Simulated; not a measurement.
Crystal: BiPd.

```
CELL_PARAMETERS angstrom
4.23000 0.00000 0.00000
-2.11500 3.66329 0.00000
0.00000 0.00000 5.69000
ATOMIC_POSITIONS crystal
Bi 0.66667 0.33333 0.75000
Bi 0.33333 0.66667 0.25000
Pd 0.00000 0.00000 0.50000
Pd 0.00000 0.00000 0.00000
```

Measurements of this composition are mostly on another form, of space group No. 4.

```yaml
Program: an electronic-structure code
Task: single point
Functional: PBEsol
Potentials_or_basis: all-electron LAPW, scalar-relativistic
Cutoff: 256 eV (chosen from the basis error)
Basis_error_allowed: 0.001 eV/atom
k_mesh: 7 × 7 × 5
Occupations: fermi-dirac, width 0.05 eV
Spin: no spin polarisation
```

On this cell: pressure 0.4 GPa; largest force under 0.003 eV/Å; band gap on the k mesh none (metal or under the smearing width).

The same run follows on a disturbed copy (atoms moved at random, drawn with an rms of 0.05 Å):

```xyz
4
Lattice="4.2300 0.0000 0.0000 -2.1150 3.6633 0.0000 0.0000 0.0000 5.6900" Properties=species:S:1:pos:R:3 pbc="T T T"
Bi    2.1364    1.2258    4.2846
Bi    0.0195    2.4272    1.4607
Pd    0.0012   -0.0254    2.8080
Pd   -0.0338    0.0382    0.0317
```

Problem. What changes?

Solution. The energy (extrapolated to zero smearing) moves by +8.0 meV/atom; pressure 0.7 GPa; largest force 0.552 eV/Å; band gap on the k mesh none (metal or under the smearing width).

Forces in eV/Å, atoms in the order of the input:
```
Bi  -0.198  0.008 -0.009
Bi  -0.182  0.118 -0.165
Pd   0.134  0.052  0.533
Pd   0.246 -0.178 -0.360
```

Stress tensor (GPa, compression positive):
```
 0.92  0.00  0.16
 0.00  1.23 -0.04
 0.16 -0.04 -0.13
```

Caveats: spin-orbit coupling is left out, which moves the levels of the heavy elements.

Of two timed runs behind this (PBEsol single point; inputs of 4 atoms), the shorter needed 26 s of wall time and the longer 4.5 min, on 2 threads of Arm Neoverse V1. Launch command: `dft run input.yaml --threads 2 --pin off --max-ram 8192MiB --backend cpu --events-out ev --progress --plain --runs-dir out`. The hosts were shared, and the program was a development build.
